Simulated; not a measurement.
## What a change of settings does to a run on Sr

The cell is a measured one (Crystallography Open Database entry 9008551); the temperature and pressure of the measurement aren't taken into account, and nothing was relaxed. It was measured hot, at 887 K.

First run: DFT, PBEsol, all-electron LAPW, scalar-relativistic.

Command: `dft run input.yaml --threads 1 --pin off --max-ram 2048MiB --backend cpu --events-out ev --progress --plain --runs-dir out` The run took 4.2 s on 1 thread of Arm Neoverse V2 (shared host), peak memory 0.23 GiB.

```yaml
crystal:
  lattice:
    - [-2.425, 2.425, 2.425]
    - [2.425, -2.425, 2.425]
    - [2.425, 2.425, -2.425]
  atoms:
    - { symbol: Sr, position: [0.0, 0.0, 0.0] }
kpoints:
  mp_grid: { grid: [12, 12, 12] }
  band_path:
    path:
      - [0.0, 0.0, 0.0]
      - [0.5, -0.5, 0.5]
      - [0.0, 0.0, 0.5]
      - [0.0, 0.0, 0.0]
      - [0.25, 0.25, 0.25]
      - [0.5, -0.5, 0.5]
      - [0.25, 0.25, 0.25]
      - [0.0, 0.0, 0.5]
    npoints: 5
scf:
  occupations: { method: fermi_dirac, width: 0.05 }
hamiltonian:
  xc: pbesol
  pseudopotentials: { kind: all_electron, lapw: { basis_error: 0.00025 } }
output:
  forces: true
  stress: true
  eigenvalues: true
```

Result: converged; pressure -1.14 GPa; no gap on the k mesh; 7 SCF iterations.

The input is then changed:

```diff
@@ -7,5 +7,5 @@
     - { symbol: Sr, position: [0.0, 0.0, 0.0] }
 kpoints:
-  mp_grid: { grid: [12, 12, 12] }
+  mp_grid: { grid: [10, 10, 10] }
   band_path:
     path:
@@ -20,5 +20,6 @@
     npoints: 5
 scf:
-  occupations: { method: fermi_dirac, width: 0.05 }
+  occupations: { method: tetrahedron }
+  mixing: { algorithm: broyden, beta: 0.3 }
 hamiltonian:
   xc: pbesol
```

Q: What does the second run give?

A: It converged; energy at zero smearing -1.4 meV/atom from the first run; pressure -1.16 GPa; no gap on the k mesh; 9 SCF iterations.
